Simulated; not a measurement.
**Sr₃MgPtO₆: Electric field gradients**

The cell is a refined structure from the COD, ions relaxed with PBE at fixed cell.

Space group R-3c:H (No. 167); a = 9.6432, c = 11.1112 Å, γ = 120.00°.

| site | Wyckoff | site symmetry | x | y | z |
| --- | --- | --- | --- | --- | --- |
| Sr | 18e | .2 | 0.0323 | 0.3333 | 0.5833 |
| Mg | 6a | 32 | 0.0000 | 0.0000 | 0.2500 |
| Pt | 6b | -3. | 0.0000 | 0.0000 | 0.0000 |
| O | 36f | 1 | 0.8405 | 0.3553 | 0.4493 |

One atom of each set is listed; the run and its k-mesh use a cell of 22 atoms with edges of 6.69, 6.69, 6.69 Å.

The numbers come from a DFT calculation (PBE, plane waves and PAW, scalar-relativistic, 420 eV cutoff, Γ-centred 3×3×3 k-points, Fermi–Dirac smearing 0.02 eV).

Conventions: |V_zz| ≥ |V_yy| ≥ |V_xx|, η = (V_xx − V_yy)/V_zz, C_Q = eQV_zz/h. ν_Q = 3|C_Q|/[2I(2I − 1)].

⁸⁷Sr: I = 9/2, Q = 305.0 mb; Mg-25: I = 5/2, Q = 199.4 mb; ¹⁷O: I = 5/2, Q = -25.58 mb. Nuclear quadrupole moments: year-2017 set (Pyykkö).

```tsv
site	atoms	first shell	C_Q (MHz)	η	ν_Q (MHz)
Sr	6	8 O at 2.46–2.73 Å	27.4	0.25	1.14
Mg	2	6 O at 2.17 Å	-5.71	0.00	0.857
O	12	1 Pt at 2.04 Å, 1 Mg at 2.17 Å; also 4 Sr at 2.46–2.73 Å	-6.87	0.14	1.03
```

An axis of threefold or higher order runs through Mg, so V_zz lies along it and η is zero. At O V_zz points along the shorter of its two bonds, to Pt (within 4°).

Pt has no stable isotope with a ground-state quadrupole moment in the table, so these sites are left out.

Without spin–orbit coupling the gradients at and beside Pt can be off by some per cent, at some sites by more.

The relaxation (3 steps) took 46 s of wall time (46 s of CPU time) and 0.68 GiB at its peak, on 1 thread of Arm Neoverse V1 (aarch64; 8 cores open to the job, memory cap 3.0 GiB, no GPU), a shared host with a load of 0.4 a core.
